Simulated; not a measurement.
Yb: the effect of functional

Yb:

```
Yb
1.0
     0.00000    2.74310    2.74310
     2.74310    0.00000    2.74310
     2.74310    2.74310    0.00000
Yb
1
Direct
  0.00000 0.00000 0.00000
```

Alike in all runs:

```yaml
Program: an electronic-structure code
Task: band structure
Potentials_or_basis: all-electron LAPW, scalar-relativistic
Cutoff: 171 eV
Basis_error_allowed: 0.001 eV/atom
k_mesh: 8 × 8 × 8
Occupations: fermi-dirac, width 0.05 eV
Spin: collinear spin, ferromagnetic start
Starting_moments: "[1.0] μB"
```

Task: One run gave: pressure -3.3 GPa. Which functional did it use?
A. PBEsol
B. r2SCAN
C. PBE
D. LDA

Result: A.

```csv
functional,pressure (GPa)
PBE,-2.1
PBEsol,-3.3
LDA,-4.4
r2SCAN,-2.4
```

Caveats: an open f shell can end in a state above the lowest.

Not every run made on this cell is shown here.

Timing: 4 timed runs behind this took 4.5 to 16 s of wall time each, on 2 threads of AMD EPYC 9R45 (Zen 5). The hosts were shared, and the program was a development build.
